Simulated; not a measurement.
input.yaml

```yaml
crystal:
  lattice:
    - [3.1247860445, 0.0, 0.0]
    - [-1.5623930222, 2.7061440959, 0.0]
    - [0.0, 0.0, 5.1271831458]
  atoms:
    - { symbol: Li, position: [0.0, 0.0, 0.0] }
    - { symbol: Mg, position: [0.66666667, 0.33333333, 0.5] }
basis:
  ecutwfc: 420
kpoints:
  mp_grid: { grid: [15, 15, 8] }
hamiltonian:
  xc: pbesol
scf:
  occupations: { method: gaussian, width: 0.1 }
output:
  forces: true
  stress: true
  eigenvalues: true
```

Run as
```bash
dft run input.yaml --threads 1 --pin off --max-ram 1331MiB --backend cpu --events-out ev --progress --plain --runs-dir out
```

All numbers below come from an electronic-structure code, DFT PBEsol, scalar-relativistic, plane waves, PAW.

Part of what the program printed, abridged:

```
Pseudopotentials: kind: paw
Pseudopotential: Li, paw, valence charge 3, recommended cutoff 420 eV (normal)
Pseudopotential: Mg, paw, valence charge 10, recommended cutoff 420 eV (normal)
Functional definition: PBEsol
Crystal: 2 atoms, lattice volume = 43.356 Å³
Basis set: ecut = 420 eV, 833 PW (Γ), exchange–correlation on 48×48×72 points (8 copies of the dense FFT grid, shifted against one another)
Bands: 11, of which v1, the nominal top of the filled ones, is band 7 counted from 1 (6 counted from 0)
Symmetry: 12 space group operations
Space group: P-6m2 (ITA 187), of the structure as read, at distance tolerance 3.5e-5 Å
k-points: 135 of 1800 (time reversal used)
Initial density: superposition of atomic densities (neutral atoms: chi_scale 0, normalization atom), corrected by the library's trained network
Initial wavefunctions: pseudopotential atomic-orbital guess
Functional: x = pbesol(κ = 0.804, μ = 0.12345679), c = pbesol(β = 0.046)
SCF iter   1: F=—  HF=-2115.101633 eV  |F-HF|=—  |Δ(HF+E_count)|=         —  Δρ=1.70e-3  dr2=5.98e-4  ethr=1.77e-3  ⟨swp⟩=5.0  Hψ=8698  notcnv=0
SCF iter   2: F=—  HF=-2115.100462 eV  |F-HF|=—  |Δ(HF+E_count)|=   1.17e-3  Δρ=8.31e-4  dr2=1.83e-4  ethr=4.60e-6  ⟨swp⟩=2.7  Hψ=3434  notcnv=0
SCF iter   3: F=—  HF=-2115.100309 eV  |F-HF|=—  |Δ(HF+E_count)|=   1.53e-4  Δρ=2.27e-4  dr2=7.44e-5  ethr=1.41e-6  ⟨swp⟩=2.0  Hψ=2330  notcnv=0
SCF iter   4: F=—  HF=-2115.100278 eV  |F-HF|=—  |Δ(HF+E_count)|=   3.14e-5  Δρ=9.27e-5  dr2=3.58e-6  ethr=5.72e-7  ⟨swp⟩=1.5  Hψ=1528  notcnv=0
SCF iter   5: F=—  HF=-2115.100279 eV  |F-HF|=—  |Δ(HF+E_count)|=   1.11e-6  Δρ=7.53e-5  dr2=2.61e-6  ethr=2.75e-8  ⟨swp⟩=2.0  Hψ=2294  notcnv=0
SCF iter   6: F=—  HF=-2115.100277 eV  |F-HF|=—  |Δ(HF+E_count)|=   1.37e-6  Δρ=2.79e-5  dr2=4.29e-7  ethr=2.01e-8  ⟨swp⟩=2.5  Hψ=2282  notcnv=0
SCF iter   7: F=-2115.100277 eV  HF=-2115.100277 eV  |F-HF|=7.63e-9  |Δ(HF+E_count)|=   2.23e-7  Δρ=3.59e-6  dr2=6.83e-9  ethr=7.69e-10  ⟨swp⟩=3.8  Hψ=6107  notcnv=0
SCF 1 converged in 7 iterations: F = -2115.100277 eV  dr2 = 6.83e-9
SCF converged after 7 iterations
Free energy (F): -2115.100277 eV
Harris-Foulkes:  -2115.100277 eV  (|F-HF|=7.63e-9)
Internal energy: -2115.094169 eV  (E = F + TS)
E sigma→0 (E₀):  -2115.097223 eV
Entropy (-TS):   -0.006108 eV (-3.054 meV/atom)
Fermi energy:    3.333966 eV
--- Per-component energies (eV) ---
  E_band       = -460.887345
  E_kinetic    = 95.854758
  E_local      = -1940.308533  (includes V_loc(G=0)·N_el)
  E_nonlocal   = 63.231423
  E_hartree    = 704.061878
  E_xc         = -37.923812
  E_vxc        = -49.151900  (∫ρ·V_xc dr)
  E_paw        = -300.920845  (= ΣΔE_a)
  E_vpaw       = -38.639776  (= ΣTr[D̂ρ^β])
  E_aug_tail   = 0.000006  (compensation charges beyond the density's cutoff)
  E_ewald      = -699.147907
  E_core_change = 0.058862  (= ΣΔE_core)
  E_smearing   = -0.006108  (= −TS)
--- Forces (eV/Å), atoms counted from 1 ---
  atom   1  Li     0.00000000     0.00000000     0.00000000
  atom   2  Mg     0.00000000     0.00000000     0.00000000
--- Stress (GPa, compression-positive) ---
       -0.538014       0.000000       0.000000
        0.000000      -0.538014       0.000000
        0.000000       0.000000      -1.067650
  P = ⅓ Tr σ = -0.7146 GPa (-7.146 kbar)
--- Band table (eV; the first three rows and the last of 135) ---
  k-point 0: bands = ["-72.2162", "-42.4964", "-39.1617", "-39.1395", "-39.1395", "-2.3042", "2.4813", "4.3642", "14.8644", "14.8644", "16.5789"]
  k-point 1: bands = ["-72.2162", "-42.4964", "-39.1617", "-39.1395", "-39.1395", "-2.2516", "1.9802", "5.0424", "14.9419", "14.9419", "15.8056"]
  k-point 2: bands = ["-72.2162", "-42.4964", "-39.1617", "-39.1395", "-39.1395", "-2.1080", "1.2109", "6.3508", "13.8105", "15.1712", "15.1712"]
  k-point 134: bands = ["-72.2132", "-42.4852", "-39.1613", "-39.1612", "-39.1574", "4.0899", "4.5945", "5.0483", "5.5247", "5.9883", "8.0811"]
```

The calculation finished and met its thresholds.

Time and hardware: the PBEsol single point behind this (2 atoms in its input) took 10 s (wall time) on one thread (processor not recorded). The program was a development build.
